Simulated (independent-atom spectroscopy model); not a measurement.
Calculated for a thin film: kinematic factor at the mean atomic weight, Rutherford cross section in the laboratory frame with L'Ecuyer screening, area = atoms × cross section. Energy loss, isotope splitting and nuclear resonances are left out, resolution is ideal, and atoms about as light as the ion give no peak. Conditions: 2 MeV ⁴He ions, scattering angle 165°.

**Question.** Which composition gives this spectrum?

```tsv
energy (keV)	relative intensity
1221	18.4
1697	32.4
1836	100.0
```

In this model the signal per atom, relative to the largest, is 0.0460 for the peak at 1221, 0.324 for the peak at 1697, 1.00 for the peak at 1836.

A. Mo₂WS₆
B. MoWS₄
C. Mo₃WS₈
D. MoW₃S₈

**Answer.** B. Assignments: 1221 S, 1697 Mo, 1836 W. Intensity over signal per atom gives S 18.4/0.0460 ≈ 400, Mo 32.4/0.324 ≈ 100, W 100.0/1.00 ≈ 100, in the ratio 4 : 1 : 1.
